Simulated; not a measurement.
ZnSe: work and stress of cleavage

Computed with DFT PBE, scalar-relativistic, plane waves, PAW. Settings: plane waves to 420 eV, k-mesh 7×7×3 (Γ-centred), Gaussian smearing 0.05 eV. No spin polarisation. Energies are free energies at this smearing, counted from the undisturbed cell; pressure is positive in compression.

The undisturbed cell (relaxed at this level):

```
Zn Se
1.0
    -2.86592   -2.86592    0.00000
     2.86592   -2.86592    0.00000
     0.00000    0.00000   11.46368
Zn Se
4 4
Direct
  0.50000 0.50000 0.18750
  0.00000 0.00000 0.43750
  0.50000 0.50000 0.68750
  0.00000 0.00000 0.93750
  0.50000 0.00000 0.31250
  0.00000 0.50000 0.56250
  0.50000 0.00000 0.81250
  0.00000 0.50000 0.06250
```

The cut lies on the cell's a–b face, a (0 -1 0) plane (indices in the standard cell, whose axes needn't be the Cartesian ones shown) of area 16.43 Å², between layers 1.43 Å apart. Vector c is lengthened by d along the normal with the atoms' Cartesian places fixed: one unrelaxed cut a cell. The traction is positive where the two halves pull on each other.

| d (Å) | energy (J/m²) | traction (GPa) |
| --- | --- | --- |
| -0.30 | 0.22 | -15.1 |
| -0.15 | 0.05 | -7.2 |
| 0.00 | 0.00 | 0.0 |
| 0.25 | 0.12 | 9.3 |
| 0.50 | 0.43 | 15.1 |
| 0.75 | 0.85 | 17.8 |
| 1.00 | 1.30 | 17.9 |
| 1.50 | 2.11 | 13.2 |
| 2.00 | 2.60 | 7.2 |
| 3.00 | 2.99 | 1.6 |
| 4.50 | 3.10 | 0.3 |
| 6.00 | 3.12 | 0.1 |

Problem. What are the work of separation and the cleavage stress, and do they fit the universal binding curve?

Solution. The energy levels off near W ≈ 3.12 J/m² (the traction is down to 0.1 GPa), the energy of the two unrelaxed faces, 1.56 J/m² each on average. The largest sampled traction is 17.9 GPa at d = 1.00 Å, and a parabola through it and its two neighbours peaks at σ_max ≈ 18.0 GPa, d ≈ 0.90 Å. The curve E = W[1 − (1 + d/ℓ)exp(−d/ℓ)] peaks in traction at d = ℓ with σ_max = W/(eℓ); with 1 J/m² per Å = 10 GPa this W and σ_max give ℓ = 0.64 Å. A parabola through that curve at the same three d peaks at 0.01 Å, against 0.90 Å here, so the traction peaks further out than on that curve. The cut parts unlike faces (Zn and Se); in an ionic crystal that makes them polar, and the energy then depends on the thickness of the slab. The opened faces are metallic here, and spin polarisation, left out, could lower W. Real crystals break at far lower stress, because cracks concentrate it, and on the plane of lowest W, which needn't be this one.

The cut is rigid; relaxing the faces lowers these energies and usually the stresses.

The gap closes along the scan, which can put kinks into the curve.

Cost: 12 runs of about 5.1 core-minutes in all, on Intel Xeon 6975P-C (Granite Rapids) (shared hosts).